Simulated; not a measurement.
Crystal: BW.

```
CELL_PARAMETERS angstrom
1.58091 -4.24112 0.00000
1.58091 4.24112 0.00000
0.00000 0.00000 3.09513
ATOMIC_POSITIONS crystal
W 0.14461 0.85539 0.25000
W 0.85539 0.14461 0.75000
B 0.43898 0.56102 0.25000
B 0.56102 0.43898 0.75000
```

The cell comes from a database or a generator and needn't be the stable form of this composition.

A run of the program on this cell left the log below. Logs are shortened: lines on timing, memory, paths and dates and some standing lists are left out, and cuts for length are marked.

```text
Warning: RAYON_NUM_THREADS=2 ignored (pool sized by the plan → 2); use --threads N
Engine: dft, aarch64-unknown-linux-gnu
Pseudopotentials: kind: paw
Pseudopotential: W, paw, valence charge 14, recommended cutoff 500 eV (meta_gga), W.paw
Pseudopotential: B, paw, valence charge 3, recommended cutoff 500 eV (meta_gga), B.paw
Functional definition: r2SCAN
  parameter k0 = 0.174
  parameter k1 = 0.065
  parameter a1 = 4.9479
  exchange = r2scan_x(k0 = k0, k1 = k1, a1 = a1)
  correlation = r2scan_c
Crystal: 4 atoms, lattice volume = 41.504 Å³
Basis set: ecut = 500 eV, 1037 PW (Γ), exchange–correlation on 144×144×96 points (64 copies of the dense FFT grid, shifted against one another)
Bands: 21, of which v1, the nominal top of the filled ones, is band 17 counted from 1 (16 counted from 0)
Symmetry: 8 space group operations
Space group: Cmcm (ITA 63), of the structure as read, at distance tolerance 3.5e-5 Å
k-points: 125 of 729
Non-local potential: W, projectors of the file, l = 0: 3, l = 1: 2, l = 2: 2, l = 3: 1
Non-local potential: B, projectors of the file, l = 0: 2, l = 1: 2, l = 2: 1
PAW form: soft (Blöchl's): semilocal exchange-correlation on the pseudo side does not see the compensation charge
PAW frozen core: W, regenerated for the run's functional (the file was generated under x = pbe(κ = 0.804, μ = 0.2195149727645171), c = pbe(β = 0.06672455060314922))
PAW frozen core: B, regenerated for the run's functional (the file was generated under x = pbe(κ = 0.804, μ = 0.2195149727645171), c = pbe(β = 0.06672455060314922))
PAW one-centre angular grid: W, 590 points (default); XC on 160 Gauss nodes
PAW one-centre angular grid: B, 302 points (default); XC on 160 Gauss nodes
Initial density: superposition of atomic densities (neutral atoms: chi_scale 0, normalization atom), corrected by the library's trained network
Initial wavefunctions: pseudopotential atomic-orbital guess
Functional: x = r2scan, c = r2scan; τ floored in thin density (d = 2e-4 eV/Å³)
SCF iter   1: F=—  HF=-21109.106244 eV  |F-HF|=—  |Δ(HF+E_count)|=         —  Δρ=1.11e-2  dr2=6.51e-2  dr2_τ=3.41e-1  ethr=1.77e-3  ⟨swp⟩=5.8  Hψ=12721  notcnv=0
preconditioner: auto → Kerker (q_TF=auto, 2.639 Å⁻¹)  [metal: Δε(μ)=0.046 eV  Ē_g=7.906 eV  σ=0.050 eV  W_gap=0.22  n_scr=12 (ndim 8)  ℏωp=24.5 eV  f_vac=0.000  D(μ)=1.39/eV (n_scr^D=8)]
SCF iter   2: F=—  HF=-21109.175624 eV  |F-HF|=—  |Δ(HF+E_count)|=   6.94e-2  Δρ=5.95e-3  dr2=1.39e-2  dr2_τ=4.91e-4  ethr=1.92e-4  ⟨swp⟩=2.0  Hψ=5240  notcnv=0  defer=10
[... 75 lines left out ...]
  E_nonlocal   = 23.231455
  E_hartree    = 470.021929
  E_xc         = -565.209439
  E_vxc        = -608.823979  (∫ρ·V_xc dr)
  E_paw        = -17347.210570  (= ΣΔE_a)
  E_vpaw       = -273.254966  (= ΣTr[D̂ρ^β])
  E_aug_tail   = -0.000099  (compensation charges beyond the density's cutoff)
  E_vtau       = 31.104411  (kinetic-family band-sum trace: ∫τ·v_τ [+ j·A + Jᵃ·Aᵃ] dr)
  E_ewald      = -3433.260827
  E_core_change = -1.212782  (= ΣΔE_core)
  E_smearing   = -0.011304  (= −TS)
  E_closure    = -0.000000  (closes the sum)
  Σ components = -21109.166772   (vs F -21109.166772, Δ=0.00e0)
--- Forces (eV/Å), atoms counted from 1 ---
  atom   1  W     -0.00000000    -0.00026213    -0.00000000
  atom   2  W      0.00000000     0.00026213     0.00000000
  atom   3  B     -0.00000000    -0.00415535     0.00000000
  atom   4  B      0.00000000     0.00415535    -0.00000000
  max |Σ_I F_I| component: 8.67e-19 eV/Å
--- Stress (GPa, compression-positive) ---
        5.006424      -0.000000       0.000000
       -0.000000       4.972605      -0.000000
        0.000000      -0.000000       4.985941
  P = ⅓ Tr σ = 4.9883 GPa (49.883 kbar)
--- Band table (eV; the first three rows and the last of 125) ---
  k-point 0: bands = ["-54.4131", "-54.2871", "-18.5343", "-18.0980", "-18.0932", "-17.8392", "-17.6472", "-17.6318", "6.9026", "12.4665", "16.2590", "16.7162", "17.0836", "17.2815", "19.1560", "20.7017", "21.3311", "22.0741", "23.3115", "23.4861", "24.4578"]
  k-point 1: bands = ["-54.4076", "-54.2891", "-18.5059", "-18.1293", "-18.0811", "-17.8422", "-17.7024", "-17.6522", "7.1290", "12.6757", "15.7216", "16.8887", "16.9271", "17.4842", "18.9012", "20.0718", "21.3167", "22.3302", "23.2332", "23.5672", "24.3949"]
  k-point 2: bands = ["-54.3922", "-54.2956", "-18.4269", "-18.2025", "-18.0478", "-17.8527", "-17.8425", "-17.7139", "7.7742", "13.1822", "14.5861", "16.6023", "17.3025", "17.8042", "18.2151", "18.8069", "21.5802", "22.9794", "23.4256", "23.8282", "24.5006"]
  k-point 124: bands = ["-54.3404", "-54.3305", "-18.5757", "-18.5504", "-17.9657", "-17.8943", "-17.7066", "-17.6825", "10.2786", "11.2862", "15.1003", "16.1733", "17.7359", "17.9435", "18.2082", "18.9622", "20.4937", "21.5355", "21.9153", "22.6873", "24.5313"]
--- Relaxed structure (5 steps of the walk, 4 accepted, 1 SCFs on fresh bases) ---
  F+E_penalty+E_count = -21109.16677150 eV   max|allowed force component| = 4.155e-3 eV/Å   (the final SCF, on the basis selected at the relaxed cell)
  cell:  # Å, volume = 40.8221 Å³
    - [1.5719525212139602, -4.215905684608027, 0.0]
    - [1.5719525212139602, 4.215905684608027, 0.0]
    - [0.0, 0.0, 3.079891162881439]
  atoms:
    - { symbol: W, position: [0.14474018717981468, 0.8552598128201852, 0.25] }
    - { symbol: W, position: [0.8552598128201852, 0.14474018717981468, 0.7500000000000001] }
    - { symbol: B, position: [0.4386283460416476, 0.5613716539583523, 0.25] }
    - { symbol: B, position: [0.5613716539583523, 0.4386283460416476, 0.7500000000000001] }
```

Write the input and the command behind it.

Relaxation of cell and atoms with r2SCAN, no spin polarisation. The files as run (others can give the same):

input.yaml
```yaml
crystal:
  lattice:
    - [1.58090606, -4.24111568, 0.0]
    - [1.58090606, 4.24111568, 0.0]
    - [0.0, 0.0, 3.0951265]
  atoms:
    - { symbol: W, position: [0.14461477, 0.85538523, 0.25] }
    - { symbol: W, position: [0.85538523, 0.14461477, 0.75] }
    - { symbol: B, position: [0.43897816, 0.56102184, 0.25] }
    - { symbol: B, position: [0.56102184, 0.43897816, 0.75] }
hamiltonian:
  xc: r2scan
  pseudopotentials: { kind: paw }
kpoints:
  mp_grid: { grid: [9, 9, 9] }
scf:
  occupations: { method: fermi_dirac, width: 0.05 }
output:
  forces: true
  stress: true
  eigenvalues: true
relax:
  f_tol: 0.01
  max_steps: 40
  cell: { stress_tol: 0.05, p_target: 5.0 }
```

Potentials or basis: built-in PAW.
Launch:
```console
$ dft run input.yaml --threads 2 --pin off --max-ram 5632MiB --backend cpu --events-out ev --progress --plain --runs-dir out
```

Caveat: the plane-wave basis is chosen anew once the cell has moved, so the energies of steps on either side of that aren't comparable; the PAW data sets come from PBE, with cores solved anew for the run's functional, which leaves a small shift of forces and pressure.

The r2SCAN cell relaxation behind this (4 atoms in its input) took 51 s (wall time) on 2 threads of Arm Neoverse V1, with a peak memory of 0.56 GiB. The host was shared, and the program was a development build.
